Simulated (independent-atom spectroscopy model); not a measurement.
## MgAl₂H₈: electron backscattering and penetration

Material: MgAl₂H₈, density 1.001 g/cm³ (from a DFT-relaxed cell). Monte Carlo simulation with 6000 electron tracks, free-atom Dirac elastic cross sections and the Joy-Luo stopping power; no straggling, secondaries or channelling.

Input settings:

```yaml
task: "sem"
elements: ["Mg", "Al", "H"]
counts: [1, 2, 8]
density: 1.001   # g/cm^3
beam_energy: [7, 15, 20]   # keV
tilt: 0   # deg
```

Beam tilt 0° from the normal.

```tsv
beam (keV)	backscatter coefficient	mean exit energy / beam energy	depth holding 99 % of tracks (nm)	median deposition depth (nm)	radius holding 90 % of exits (nm)
7	0.11	0.60	1300	520	770
15	0.11	0.58	4800	2000	3100
20	0.11	0.57	7900	3200	5000
```

Run: 1.1 s of CPU time on 1 thread of Intel(R) Xeon(R) Processor @ 2.60GHz (shared host), peak memory 0.87 GiB.
